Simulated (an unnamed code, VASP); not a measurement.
# GaN in two plane-wave programs

Aim: how closely do two programs agree when they are given the same cell, functional and k mesh? Of the first pair: The two relaxations start from unlike cells of this crystal (the structure described is the unnamed code's start), so only their ends are compared.

Method: plane waves, with VASP 6.6.1 beside it; BLYP and LDA, in the unnamed code.

### Step 1. The structure

It takes space group P6_3mc (No. 186, hexagonal). The conventional cell has a = 3.180 Å, b = 3.180 Å, c = 5.166 Å, α = 90.00°, β = 90.00°, γ = 120.00°. Nearest to Ga lie 4 N at 1.93 to 1.99 Å. N has 4 Ga at 1.93 to 1.99 Å nearest. Farther neighbours and most contacts between anions are not listed.

### Step 2. VASP: relaxation of cell and atoms, BLYP

The relaxed volume is the usual yardstick between codes: in a stiff, nearly cubic crystal its relative difference is about their pressure difference at one cell divided by the bulk modulus.

Lines of VASP's logs that name or quote its potential files are left out.

Input file INCAR:

```
SYSTEM = GaN
PREC = Accurate
ENCUT = 600
EDIFF = 1E-07
NELM = 120
ISMEAR = 0
SIGMA = 0.02
LREAL = .FALSE.
ALGO = Normal
GGA = B5
ALDAX = 1
AGGAX = 1
AGGAC = 1
ALDAC = 0
NBANDS = 24
LORBIT = 11
LWAVE = .FALSE.
LCHARG = .FALSE.
ISIF = 3
IBRION = 2
NSW = 80
EDIFFG = -0.005
LASPH = .TRUE.
GGA_COMPAT = .FALSE.
NELMIN = 4
EFERMI = MIDGAP
KPAR = 2
```

Input file POSCAR:

```
GaN
1.0
    3.2586882580      0.0000000000      0.0000000000
   -1.6293441290      2.8221070463      0.0000000000
    0.0000000000      0.0000000000      5.3151821419
Ga N
2 2
Direct
    0.3333333333      0.6666666667      0.0042523414
    0.6666666667      0.3333333333      0.5042523414
    0.3333333333      0.6666666667      0.3807476586
    0.6666666667      0.3333333333      0.8807476586
```

Input file KPOINTS:

```
Automatic mesh
0
Gamma
9 9 6
0 0 0
```

Potentials, in the order of the species: Ga_d and N (PBE family, release 64).

The run is started by

```sh
> mpirun -np 2 vasp_std
```

Numbers of over 12 decimals in the logs are rounded to 6 here.

What it wrote:

```text
[banner, memory and clock lines left out]
running    2 mpi-ranks, on    1 nodes
 distrk:  each k-point on    1 cores,    2 groups
 distr:  one band on    1 cores,    1 groups

 POSCAR found type information on POSCAR GaN
 POSCAR found :  2 types and       4 ions
|                                                                             |
|               ----> ADVICE to this user running VASP <----                  |
|                                                                             |
|     You enforced a specific xc type in the INCAR file but a different       |
|     [... a line on the potential file left out ...]
|     I HOPE YOU KNOW WHAT YOU ARE DOING!                                     |
|                                                                             |

 LDA part: xc-table for (Slater(with rela. corr.)+VWN5), standard interpolation
 POSCAR, INCAR and KPOINTS ok, starting setup
 FFT: planning ... GRIDC
 FFT: planning ... GRID_SOFT
 FFT: planning ... GRID
 WAVECAR not read
 entering main loop
       N       E                     dE             d eps       ncg     rms          rms(c)
DAV:   1     0.300897907497E+03    0.30090E+03   -0.19655E+04  2448   0.298E+03
DAV:   2     0.109913058571E+02   -0.28991E+03   -0.27677E+03  2608   0.563E+02
DAV:   3    -0.254187722691E+02   -0.36410E+02   -0.36048E+02  2728   0.156E+02
DAV:   4    -0.266690913610E+02   -0.12503E+01   -0.12479E+01  3048   0.326E+01
DAV:   5    -0.266899323682E+02   -0.20841E-01   -0.20838E-01  2712   0.364E+00    0.118E+01
DAV:   6    -0.219608818126E+02    0.47291E+01   -0.16198E+01  3912   0.566E+01    0.307E+00
DAV:   7    -0.220794447594E+02   -0.11856E+00   -0.17711E+00  2464   0.123E+01    0.267E+00
DAV:   8    -0.220673798597E+02    0.12065E-01   -0.25102E-01  3864   0.619E+00    0.797E-01
DAV:   9    -0.220506570222E+02    0.16723E-01   -0.72971E-02  3640   0.424E+00    0.430E-01
DAV:  10    -0.220512744256E+02   -0.61740E-03   -0.65752E-03  2544   0.645E-01    0.767E-02
DAV:  11    -0.220511320454E+02    0.14238E-03   -0.15104E-03  3336   0.686E-01    0.603E-02
DAV:  12    -0.220511360836E+02   -0.40382E-05   -0.14566E-04  2464   0.912E-02    0.521E-02
DAV:  13    -0.220511254540E+02    0.10630E-04   -0.34558E-05  3672   0.475E-02    0.114E-02
DAV:  14    -0.220511271337E+02   -0.16797E-05   -0.20618E-05  3704   0.425E-02    0.245E-02
DAV:  15    -0.220511264715E+02    0.66224E-06   -0.25637E-06  2512   0.146E-02    0.137E-02
DAV:  16    -0.220511260241E+02    0.44743E-06   -0.24555E-06  3464   0.115E-02    0.218E-03
DAV:  17    -0.220511259980E+02    0.26058E-07   -0.23936E-07  2152   0.393E-03
   1 F= -.22051126E+02 E0= -.22051126E+02  d E =-.220511E+02
 curvature:   0.00 expect dE= 0.000E+00 dE for cont linesearch  0.000E+00
 trial: gam= 0.00000 g(F)=  0.604E-08 g(S)=  0.229E-04 ort = 0.000E+00 (trialstep = 0.100E+01)
 search vector abs. value=  0.229E-04
 bond charge predicted
       N       E                     dE             d eps       ncg     rms          rms(c)
DAV:   1    -0.220513603023E+02   -0.23428E-03   -0.34171E-03  2720   0.124E+00    0.931E-02
DAV:   2    -0.220511795085E+02    0.18079E-03   -0.41048E-04  3056   0.485E-01    0.443E-02
DAV:   3    -0.220511282692E+02    0.51239E-04   -0.96535E-05  3440   0.224E-01    0.924E-03
DAV:   4    -0.220511267987E+02    0.14705E-05   -0.11285E-05  2344   0.294E-02    0.772E-03
DAV:   5    -0.220511248279E+02    0.19708E-05   -0.11521E-06  3120   0.961E-03    0.437E-03
DAV:   6    -0.220511236859E+02    0.11420E-05   -0.11787E-06  3432   0.119E-02    0.467E-04
DAV:   7    -0.220511236788E+02    0.70613E-08   -0.33852E-08  1232   0.178E-03
   2 F= -.22051124E+02 E0= -.22051124E+02  d E =0.231919E-05
 trial-energy change:    0.000002  1 .order   -0.000003   -0.000023    0.000018
 step:   0.3903(harm=  0.5654)  dis= 0.00000  next Energy=   -22.051130 (dE=-0.418E-05)
 reached required accuracy - stopping structural energy minimisation
```

From OUTCAR (step 2):

```text
ion  position               nearest neighbor table
   1  0.333  0.667  0.004-   4 1.99   4 1.99   4 1.99   3 2.00
   2  0.667  0.333  0.504-   3 1.99   3 1.99   3 1.99   4 2.00
   3  0.333  0.667  0.381-   2 1.99   2 1.99   2 1.99   1 2.00
   4  0.667  0.333  0.881-   1 1.99   1 1.99   1 1.99   2 2.00

  LATTYP: Found a hexagonal cell.
 ALAT       =     3.2586882580
 C/A-ratio  =     1.6310802756

 Subroutine GETGRP returns: Found 12 space group operations
 (whereof  6 operations were pure point group operations)

The static configuration has the point symmetry C_3v.
 The point group associated with its full space group is C_6v.

 Found     48 irreducible k-points:

   k-points           NKPTS =     48   k-points in BZ     NKDIM =     48   number of bands    NBANDS=     24

   dimension x,y,z NGX =    28 NGY =   28 NGZ =   42
   dimension x,y,z NGXF=    56 NGYF=   56 NGZF=   84

   ENCUT  =  600.0 eV  44.10 Ry    6.64 a.u.   6.51  6.51 10.62*2*pi/ulx,y,z

   NELECT =      36.0000    total number of electrons

 k-points in reciprocal lattice and weights: Automatic mesh
   0.00000000  0.00000000  0.00000000       0.002
   0.11111111  0.00000000  0.00000000       0.012
   0.22222222  0.00000000  0.00000000       0.012
   0.33333333  0.00000000  0.00000000       0.012
   0.44444444  0.00000000  0.00000000       0.012
   0.11111111  0.11111111  0.00000000       0.012
   0.22222222  0.11111111  0.00000000       0.025
   0.33333333  0.11111111  0.00000000       0.025
   0.44444444  0.11111111  0.00000000       0.012
[...]
0.33333333  0.22222222  0.50000000       0.025
   0.33333333  0.33333333  0.50000000       0.004

 average (electrostatic) potential at core
       1 -63.9448       2 -63.9448       3 -62.4590       4 -62.4590

 E-fermi :   5.7761

 k-point     1 :       0.0000    0.0000    0.0000
  band No.  band energies     occupation
    ...
     14       4.0741      2.00000
     15       4.0741      2.00000
     16       4.9727      2.00000
     17       5.0123      2.00000
     18       5.0123      2.00000
     19       6.5398      0.00000
     20       8.8695      0.00000
     21      13.8982      0.00000
     22      14.5411      0.00000
     23      14.5411      0.00000
    ...

 k-point     2 :       0.1111    0.0000    0.0000
  band No.  band energies     occupation
    ...
     14       3.2595      2.00000
     15       3.8496      2.00000
     16       4.0123      2.00000
     17       4.8629      2.00000
     18       4.9109      2.00000
     19       7.4610      0.00000
     20       9.5529      0.00000
     21      13.5393      0.00000
     22      13.9468      0.00000
     23      14.8101      0.00000
    ...

 k-point     3 :       0.2222    0.0000    0.0000
  band No.  band energies     occupation
    ...
     14       1.7047      2.00000
     15       2.5623      2.00000
     16       3.3511      2.00000
     17       4.5040      2.00000
     18       4.6380      2.00000
     19       8.6654      0.00000
     20      10.4843      0.00000
     21      12.4133      0.00000
     22      13.4589      0.00000
     23      14.7551      0.00000
    ...

  Total        0.0195763      0.0195763      0.0188775      0.0000000      0.0000000      0.0000000
  in kB        0.6422482      0.6422483      0.6193219      0.0000000      0.0000000      0.0000000
  external PRESSURE =       0.6346061 kB  Pullay stress =       0.0000000 kB

  energy-cutoff  :      600.00
  volume of cell :       48.84
      direct lattice vectors                 reciprocal lattice vectors
     3.257699921  0.000000000  0.000000000     0.306965044  0.177226336 -0.000000000
    -1.628849960  2.821251121  0.000000000     0.000000000  0.354452673 -0.000000000
     0.000000000  0.000000000  5.313566994     0.000000000  0.000000000  0.188197495

 POSITION                                       TOTAL-FORCE (eV/Angst)
 -----------------------------------------------------------------------------------
     -0.00000      1.88083      0.02259        -0.000000      0.000000      0.000176
      1.62885      0.94042      2.67937         0.000000     -0.000000      0.000176
     -0.00000      1.88083      2.02314         0.000000     -0.000000     -0.000176
      1.62885      0.94042      4.67992        -0.000000     -0.000000     -0.000176
 -----------------------------------------------------------------------------------
    total drift:                               -0.000000      0.000000     -0.000701

  FREE ENERGIE OF THE ION-ELECTRON SYSTEM (eV)
  ---------------------------------------------------
  free  energy   TOTEN  =       -22.0511236788 eV

  energy  without entropy=      -22.0511236788  energy(sigma->0) =      -22.05112368

 reached required accuracy - stopping structural energy minimisation

 total charge
# of ion       s       p       d       tot
------------------------------------------
    1        0.782   0.808  10.140  11.730
    2        0.782   0.808  10.140  11.730
    3        1.223   2.487   0.000   3.710
    4        1.223   2.487   0.000   3.710
--------------------------------------------------
tot          4.010   6.589  20.279  30.879

[... 3 further parts left out ...]
```

CONTCAR:

```
GaN
   1.00000000000000
     3.2576999209994155    0.0000000000000000    0.0000000000000000
    -1.6288499604997078    2.8212511211390314    0.0000000000000000
     0.0000000000000000    0.0000000000000000    5.3135669942203085
  Ga              N
     2     2
Direct
     0.3333333332999970    0.6666666667000030    0.0042507357821219
     0.6666666667000030    0.3333333332999970    0.5042507357821220
     0.3333333332999970    0.6666666667000030    0.3807492642178761
     0.6666666667000030    0.3333333332999970    0.8807492642178760
```

### Step 3. The unnamed code: relaxation of cell and atoms, BLYP

The unnamed code runs on its default PAW (the set named soft_2) files.

Its own start cell and the same functional (in two slightly different forms), mesh and smearing now go to the unnamed code, which takes its cutoff from its data sets.

Input file input.yaml:

```yaml
crystal:
  lattice:
    - [3.18, 0.0, 0.0]
    - [-1.59, 2.753960784, 0.0]
    - [0.0, 0.0, 5.166]
  atoms:
    - { symbol: Ga, position: [0.3333333333, 0.6666666667, 0.0] }
    - { symbol: Ga, position: [0.6666666667, 0.3333333333, 0.5] }
    - { symbol: "N", position: [0.3333333333, 0.6666666667, 0.385] }
    - { symbol: "N", position: [0.6666666667, 0.3333333333, 0.885] }
kpoints:
  mp_grid: { grid: [9, 9, 6] }
hamiltonian:
  xc: blyp
scf:
  occupations: { method: gaussian, width: 0.02 }
output:
  forces: true
  stress: true
  eigenvalues: true
relax:
  adjacent_minimum: "off"
  f_tol: 0.005
  max_steps: 60
  cell: { stress_tol: 0.03 }
```

The run is started by

```sh
> dft run input.yaml --threads 4 --pin off --max-ram 8192MiB --backend cpu --events-out ev --progress --plain --runs-dir out
```

What it wrote:

```text
Engine: dft, aarch64-unknown-linux-gnu
Pseudopotentials: kind: paw
Pseudopotential: Ga, paw, valence charge 13, recommended cutoff 420 eV (normal), Ga.paw
Pseudopotential: N, paw, valence charge 5, recommended cutoff 420 eV (normal), N.paw
Functional definition: BLYP
  parameter beta = 0.0042
  parameter a = 0.04918
  parameter b = 0.132
  parameter c = 0.2533
  parameter d = 0.349
  exchange = b88_x(beta = beta)
  correlation = lyp_c(a = a, b = b, c = c, d = d)
Crystal: 4 atoms, lattice volume = 45.242 Å³
Basis set: ecut = 420 eV, 881 PW (Γ), exchange–correlation on 48×48×72 points (8 copies of the dense FFT grid, shifted against one another)
Bands: 22, of which v1, the nominal top of the filled ones, is band 18 counted from 1 (17 counted from 0)
Symmetry: 12 space group operations
Space group: P63mc (ITA 186), of the structure as read, at distance tolerance 3.6e-5 Å
k-points: 48 of 486 (time reversal used)
Non-local potential: Ga, projectors of the file, l = 0: 2, l = 1: 2, l = 2: 3, l = 3: 1
Non-local potential: N, projectors of the file, l = 0: 2, l = 1: 2, l = 2: 1
PAW form: soft (Blöchl's): semilocal exchange-correlation on the pseudo side does not see the compensation charge
PAW frozen core: Ga, regenerated for the run's functional, and the local potential with it (the file was generated under x = pbe(κ = 0.804, μ = 0.219515), c = pbe(β = 0.066725))
PAW frozen core: N, regenerated for the run's functional, and the local potential with it (the file was generated under x = pbe(κ = 0.804, μ = 0.219515), c = pbe(β = 0.066725))
PAW one-centre angular grid: Ga, 590 points (default); XC on 64 Gauss nodes
PAW one-centre angular grid: N, 110 points (default); XC on 64 Gauss nodes
Initial density: superposition of atomic densities (neutral atoms: chi_scale 0, normalization atom), corrected by the library's trained network
Initial wavefunctions: pseudopotential atomic-orbital guess
Functional: x = b88, c = lyp
SCF iter   1: F=—  HF=-8358.079205 eV  |F-HF|=—  |Δ(HF+E_count)|=         —  Δρ=1.78e-2  dr2=1.23e-1  ethr=1.77e-3  ⟨swp⟩=5.4  Hψ=4374  notcnv=0
preconditioner: auto → Resta (q_TF=auto, 2.626 Å⁻¹)  ε∞=4.9  [insulator: Δε(μ)=2.144 eV  Ē_g=16.785 eV  σ=0.020 eV  W_gap=1.00  n_scr=22 (ndim 8)  ℏωp=33.1 eV  f_vac=0.010  D(μ)=0.00/eV (n_scr^D=0)  ε∞_Penn≈4.9]
SCF iter   2: F=—  HF=-8358.044717 eV  |F-HF|=—  |Δ(HF+E_count)|=   3.45e-2  Δρ=2.58e-3  dr2=3.58e-3  ethr=3.40e-4  ⟨swp⟩=2.0  Hψ=1825  notcnv=0
SCF iter   3: F=—  HF=-8358.044090 eV  |F-HF|=—  |Δ(HF+E_count)|=   6.27e-4  Δρ=1.58e-3  dr2=1.14e-3  ethr=9.95e-6  ⟨swp⟩=2.2  Hψ=1901  notcnv=0
SCF iter   4: F=—  HF=-8358.044013 eV  |F-HF|=—  |Δ(HF+E_count)|=   7.74e-5  Δρ=6.19e-4  dr2=2.24e-4  ethr=3.17e-6  ⟨swp⟩=2.0  Hψ=1935  notcnv=0
SCF iter   5: F=—  HF=-8358.043911 eV  |F-HF|=—  |Δ(HF+E_count)|=   1.01e-4  Δρ=1.40e-4  dr2=6.19e-6  ethr=6.24e-7  ⟨swp⟩=2.0  Hψ=1906  notcnv=0
SCF iter   6: F=—  HF=-8358.043907 eV  |F-HF|=—  |Δ(HF+E_count)|=   4.41e-6  Δρ=3.50e-5  dr2=3.76e-7  ethr=1.72e-8  ⟨swp⟩=2.0  Hψ=1920  notcnv=0
SCF iter   7: F=-8358.043907 eV  HF=-8358.043907 eV  |F-HF|=1.77e-8  |Δ(HF+E_count)|=   2.34e-8  Δρ=5.88e-6  dr2=9.83e-9  ethr=2.78e-10  ⟨swp⟩=5.0  Hψ=4690  notcnv=0
SCF 1 converged in 7 iterations: F = -8358.043907 eV  dr2 = 9.83e-9
  greatest PAW one-centre occupation: 0.996 electrons in one spin orbital (limit 2), on the Ga atom at site 1 (counted from 0), in its partial waves of l = 2
relax step   1: F+E_penalty+E_count = -8358.04390689 eV  Δ(F+E_penalty+E_count) = +0.000e0 eV  max|allowed force component| = 4.601e-1 eV/Å  Δτ_max = 0.0000 Å  P = +13.159 GPa  Ω = 45.242 Å³  (7 SCF iters, dr2 threshold 1.00e-7 eV, accepted)
[...]
relax step   6: F+E_penalty+E_count = -8358.19003309 eV  Δ(F+E_penalty+E_count) = -1.608e-2 eV  max|allowed force component| = 2.834e-4 eV/Å  Δτ_max = 0.0000 Å  P = +0.415 GPa  Ω = 48.437 Å³  stress off target by 4.47e-1 GPa  SCF on the basis re-selected at this cell (its energy is not comparable with the rows above)  (8 SCF iters)
[...]
relax step   7: F+E_penalty+E_count = -8358.18975002 eV  Δ(F+E_penalty+E_count) = +2.831e-4 eV  max|allowed force component| = 2.892e-4 eV/Å  Δτ_max = 0.0000 Å  P = +0.015 GPa  Ω = 48.559 Å³  energy of the carried Pulay correction = -4.476e-4 eV  (4 SCF iters, dr2 threshold 4.00e-7 eV, accepted)
[...]
relax step   8: F+E_penalty+E_count = -8358.19019799 eV  Δ(F+E_penalty+E_count) = -4.480e-4 eV  max|allowed force component| = 2.609e-4 eV/Å  Δτ_max = 0.0000 Å  P = +0.020 GPa  Ω = 48.559 Å³  stress off target by 2.36e-2 GPa  SCF on the basis re-selected at this cell (its energy is not comparable with the rows above)  (7 SCF iters)
basis re-selected at this cell: Δ(F+E_penalty+E_count) = -4.480e-4 eV, ΔP = +0.005 GPa vs the last step (what re-selecting the basis moved, of the pressure what is left beyond the Pulay correction that the steps carried, after the strain that the cell walked since its last selection, with what the two solves' SCF thresholds leave and, on support functions, any second-order correction that the steps lacked; it is no m [...]
SCF converged after 7 iterations
Free energy (F): -8358.190198 eV
Harris-Foulkes:  -8358.190198 eV  (|F-HF|=7.28e-12)
Internal energy: -8358.190198 eV  (E = F + TS)
E sigma→0 (E₀):  -8358.190198 eV
Fermi energy:    9.953324 eV
--- Per-component energies (eV) ---
  E_band       = -28.121750
  E_kinetic    = 492.177228
  E_local      = -3997.816533  (includes V_loc(G=0)·N_el)
  E_nonlocal   = 941.946648
  E_hartree    = 1836.143041
  E_xc         = -252.487071
  E_vxc        = -260.828886  (∫ρ·V_xc dr)
  E_paw        = -4268.518145  (= ΣΔE_a)
  E_vpaw       = -875.886314  (= ΣTr[D̂ρ^β])
  E_aug_tail   = -0.000014  (compensation charges beyond the density's cutoff)
  E_ewald      = -3109.672312
  E_core_change = 0.036961  (= ΣΔE_core)
  E_smearing   = -0.000000  (= −TS)
  E_closure    = 0.000000  (closes the sum)
  Σ components = -8358.190198   (vs F -8358.190198, Δ=0.00e0)
--- Forces (eV/Å), atoms counted from 1 ---
  atom   1  Ga     0.00000000     0.00000000    -0.00025775
  atom   2  Ga     0.00000000    -0.00000000    -0.00025775
  atom   3  N      0.00000000     0.00000000     0.00026414
  atom   4  N      0.00000000    -0.00000000     0.00026414
  max |Σ_I F_I| component: 1.28e-5 eV/Å
--- Stress (GPa, compression-positive) ---
        0.023561       0.000000      -0.000000
        0.000000       0.023561      -0.000000
       -0.000000      -0.000000       0.013570
  P = ⅓ Tr σ = 0.0202 GPa (0.202 kbar)
--- Band table (eV; the first three rows and the last of 48) ---
  k-point 0: bands = [... 14 lower, 8.2240, 9.1276, 9.1663, 9.1663, 10.7402, 13.0669, 18.1024, 18.7380]
  k-point 1: bands = [... 14 lower, 8.2841, 8.3012, 9.1005, 9.1005, 11.4519, 13.1202, 17.9159, 18.7796]
  k-point 2: bands = [... 14 lower, 8.4501, 8.4501, 8.9215, 8.9215, 12.4309, 13.2047, 17.5285, 17.9162]
  k-point 47: bands = [... 14 lower, 5.3763, 5.3763, 7.8082, 7.8082, 15.2194, 15.2194, 16.5100, 16.5100]
--- Relaxed structure (6 steps of the walk, 6 accepted, 2 SCFs on fresh bases) ---
  F+E_penalty+E_count = -8358.19019799 eV   max|allowed force component| = 2.609e-4 eV/Å   (the final SCF, on the basis selected at the relaxed cell)
  cell:  # Å, volume = 48.5588 Å³
    - [3.251421, -1.3215467550151394e-18, 2.0146518500592817e-17]
    - [-1.625710, 2.815813, -1.007325925029641e-17]
    - [3.272858948890399e-17, 0, 5.303845]
  atoms:
    - { symbol: Ga, position: [0.333333, 0.666667, 0.00424428] }
    - { symbol: Ga, position: [0.666667, 0.333333, 0.504244] }
    - { symbol: N, position: [0.333333, 0.666667, 0.380756] }
    - { symbol: N, position: [0.666667, 0.333333, 0.880756] }
```

Elapsed: 9.7 s, on 4 threads of Arm Neoverse V2, shared host; peak memory 0.48 GiB.

In the SCF lines HF is the Harris–Foulkes energy and dr2 the Hartree energy of the density residual, in eV; the loop may stop once dr2 is under the threshold and the program's other checks hold. Hψ counts applications of the Hamiltonian.

### Step 4. Side by side

Known differences besides the potentials themselves: the cutoff is 420 eV in the unnamed code and 600 eV in VASP; the unnamed code makes its cores anew for this functional, VASP keeps those of its PBE data sets; VASP's log shows a relativistic correction to its local exchange, the unnamed code's none; the unnamed code adds a Pulay correction to the stress that steers its cell, VASP none. Total energies have different zeros and are not compared.

The two programs side by side:

| quantity | unnamed code | VASP | difference |
| --- | --- | --- | --- |
| volume (Å³) | 48.56 | 48.84 | -0.57 % |
| edge a after relaxation, in the typed setting (Å) | 3.251 | 3.258 | -0.19 % |
| edge c after relaxation, in the typed setting (Å) | 5.304 | 5.314 | -0.18 % |

[end of part 1 of 2]

[Lines on the potential files, build, host, timing and source positions are cut from VASP's logs without a mark.]

[Logs are printed without paths, hosts, clocks, repeated set-up lines and the standing remarks that a program may print on its own settings, such as how far it seeks lower states.]

[Hosts, paths, dates, database ids (printed as entryN), source tags and the programs' standing remarks are cut or masked in the printed files.]

[VASP runs that did not converge can be left out without a line of their own.]
